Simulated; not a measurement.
# MoRh3: the cost of one run

Program: an electronic-structure code. Level of theory: reference: DFT PBE, plane waves, PAW, scalar-relativistic, no spin polarisation. These are calculated values, not measurements.

## 1. The structure to begin with

It takes space group P6_3/mmc (No. 194, hexagonal). The conventional cell has a = 5.545 Å, b = 5.545 Å, c = 4.421 Å, α = 90.00°, β = 90.00°, γ = 120.00°. Mo (site symmetry -6m2) has 12 Rh at 2.73 to 2.77 Å as nearest neighbours. Around Rh (site symmetry mm2) lie 4 Mo at 2.73 to 2.77 Å and 8 Rh at 2.73 to 2.78 Å.

Coordinates:

```xyz
8
Lattice="2.7727 4.8025 0.0000 -2.7727 4.8025 0.0000 0.0000 0.0000 4.4213" Properties=species:S:1:pos:R:3 pbc="T T T"
Mo   -0.0003    3.2018    1.1053
Mo   -0.0003    6.4031    3.3160
Rh    0.0000    8.0009    1.1053
Rh   -1.3836    4.0005    3.3160
Rh   -1.3836    5.6045    1.1053
Rh    0.0000    1.6040    3.3160
Rh    1.3836    5.6045    1.1053
Rh    1.3836    4.0005    3.3160
```

## 2. Baseline

input.yaml reads:

```yaml
crystal:
  lattice:
    - [2.772706, 4.802464, 0.0]
    - [-2.772706, 4.802464, 0.0]
    - [0.0, 0.0, 4.421288]
  atoms:
    - { symbol: Mo, position: [0.3333, 0.3334, 0.25] }
    - { symbol: Mo, position: [0.6666, 0.6667, 0.75] }
    - { symbol: Rh, position: [0.833, 0.833, 0.25] }
    - { symbol: Rh, position: [0.167, 0.666, 0.75] }
    - { symbol: Rh, position: [0.334, 0.833, 0.25] }
    - { symbol: Rh, position: [0.167, 0.167, 0.75] }
    - { symbol: Rh, position: [0.833, 0.334, 0.25] }
    - { symbol: Rh, position: [0.666, 0.167, 0.75] }
  symmetry: { tolerance: 0.0003 }
kpoints:
  mp_grid: { grid: [4, 4, 4], shift: [0, 0, 0] }
magnetization:
  spin_polarized: false
scf:
  occupations: { method: fermi_dirac }
hamiltonian:
  pseudopotentials: { kind: paw }
  xc: pbe
basis:
  ecutwfc: 420
output:
  forces: true
  stress: true
  eigenvalues: true
```

Run with:

```
$ dft run input.yaml --threads 1 --pin off --max-ram 2560MiB --backend cpu --events-out ev --progress --plain --runs-dir out
```

**Question.** How long does this run take on 1 thread of Intel Xeon Platinum 8259CL at 2.50GHz (Skylake/Cascade Lake), shared host, and how much memory does it need?

About 4.8 s, with a peak of 0.49 GiB.
